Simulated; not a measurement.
**InO: comparing deformations**

Theory: DFT PBE+D3(BJ), scalar-relativistic, plane waves, PAW. The runs took a 420 eV cutoff, a Γ-centred 12×12×2 mesh and Gaussian smearing (0.05 eV). No spin polarisation. Energies are free energies at this smearing, counted from the undisturbed cell; pressure is positive in compression.

The undisturbed cell (relaxed at this level; it needn't be the usual structure):

```xyz
4
Lattice="3.4298 0.0000 0.0000 -1.7149 2.9703 0.0000 0.0000 0.0000 15.8520" Properties=species:S:1:pos:R:3 pbc="T T T"
In    1.7149    0.9901    9.3452
In    1.7149    0.9901    6.5068
O     3.4298    0.0000   10.1433
O     3.4298    0.0000    5.7087
```

The cell is strained by ε times a Voigt pattern (xx, yy, zz, yz, xz, xy; engineering shear) with fractional coordinates fixed. τ = (1/V0) dE/dε comes from the stress tensor. Of each scan, only the three points used here are listed.

| pattern | ε | τ (GPa) |
| --- | --- | --- |
| (1, 1, 0, 0, 0, 0) | -0.0250 | -7.34 |
| (1, 1, 0, 0, 0, 0) | 0.0000 | 0.05 |
| (1, 1, 0, 0, 0, 0) | 0.0250 | 5.84 |
| (0, 0, 1, 0, 0, 0) | -0.0250 | -1.35 |
| (0, 0, 1, 0, 0, 0) | 0.0000 | 0.02 |
| (0, 0, 1, 0, 0, 0) | 0.0250 | 1.15 |
| (0, 0, 0, 0, 0, 1) | -0.0187 | -0.541 |
| (0, 0, 0, 0, 0, 1) | 0.0000 | 0.000 |
| (0, 0, 0, 0, 0, 1) | 0.0187 | 0.541 |

Task: Which constants do the scans give, and which deformation costs least for the same size of strain tensor?

Result: The slope dτ/dε at zero (parabola through three points) is pᵀCp: (1, 1, 0, 0, 0, 0) gives C11 + C22 + 2 C12 = 264 GPa; (0, 0, 1, 0, 0, 0) gives C33 = 50 GPa; (0, 0, 0, 0, 0, 1) gives C66 = 28.9 GPa. The size of the strain tensor, ε:ε, is ε² times 2.0, 1.0, 0.5. Per unit of it the stiffnesses are 132, 50, 57.8 GPa, so (0, 0, 1, 0, 0, 0) is the softest of these: at ε:ε = (1 %)² the quadratic term costs 0.63 meV/atom against 1.66 for the stiffest. These are clamped-ion values.

Forces appear on the atoms along this scan, and letting them relax would lower the energy and soften the response.

Timing: 33 of the runs behind this (PBE+D3(BJ) single point; inputs of 4 atoms) took 1.6 to 21 s of wall time each (median 1.9 s), on 1 to 2 threads of AMD EPYC 9R45 (Zen 5). Launch command of the longest: `dft run input.yaml --threads 1 --pin off --max-ram 2560MiB --backend cpu --events-out ev --progress --plain --runs-dir out`. The hosts were shared, and the program was a development build.
